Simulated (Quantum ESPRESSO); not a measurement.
Crystal: TaS2.

```
CELL_PARAMETERS angstrom
3.33852 0.00000 0.00000
-1.66926 2.89124 0.00000
0.00000 0.00000 12.55107
ATOMIC_POSITIONS crystal
Ta 0.00000 0.00000 0.75000
Ta 0.00000 0.00000 0.25000
S 0.33333 0.66667 0.37347
S 0.66667 0.33333 0.87347
S 0.66667 0.33333 0.62653
S 0.33333 0.66667 0.12653
```

The cell is a database's computed one.

```yaml
Program: Quantum ESPRESSO 7.5
Task: relaxation of cell and atoms
Functional: BP86
Dispersion: D4
Potentials_or_basis: PseudoDojo 0.4.1 SR PBE standard
Cutoff: 789 eV
Density_cutoff: 3157 eV
k_mesh: 9 × 9 × 3
Occupations: fermi-dirac, width 0.05 eV
Spin: no spin polarisation
```

At the start: pressure -2.0 GPa; volume 20.19 Å³/atom.

Problem. How do energy, volume and symmetry change on relaxing?

Solution. Over 13 steps the energy falls by 25.7 meV/atom and the volume is 18.22 Å³/atom (-9.8 %); space group P6_3/mmc (No. 194, to 0.05 Å).

Step by step:
| step | energy change (eV) | largest force (eV/Å) | pressure (GPa) | volume (Å³) |
| --- | --- | --- | --- | --- |
| 1 | 0.0000 | 0.2477 | -1.96 | 121.15 |
| 2 | -0.0059 | 0.2070 | -2.03 | 120.94 |
| 3 | -0.0456 | 0.1695 | -2.28 | 118.05 |
| 4 | -0.0540 | 0.1838 | -1.88 | 117.03 |
| 5 | -0.0725 | 0.0741 | -0.08 | 114.19 |
| 6 | -0.0794 | 0.0443 | 0.78 | 113.33 |
| 7 | -0.0885 | 0.1991 | 1.59 | 112.63 |
| 8 | -0.1011 | 0.3256 | 2.12 | 111.87 |
| 9 | -0.1239 | 0.4121 | 2.33 | 110.46 |
| 10 | -0.1438 | 0.3100 | 1.61 | 109.32 |
| 11 | -0.1527 | 0.1187 | 0.53 | 109.09 |
| 12 | -0.1544 | 0.0178 | 0.01 | 109.33 |
| 13 | -0.1545 | 0.0007 | -0.01 | 109.32 |

Final structure:
```
Ta S
1.0
     3.30446    0.00000    0.00000
    -1.65223    2.86174    0.00000
     0.00000    0.00000   11.55987
Ta S
2 4
Direct
  0.00000 0.00000 0.75000
  0.00000 0.00000 0.25000
  0.33333 0.66667 0.38517
  0.66667 0.33333 0.88517
  0.66667 0.33333 0.61483
  0.33333 0.66667 0.11483
```

Caveat: the potentials were made for another functional, which shifts forces and pressure.

Run time: the BP86+D4 cell relaxation behind this (6 atoms in its input) took 30 min on one thread of Arm Neoverse V2. The host was shared with other jobs.
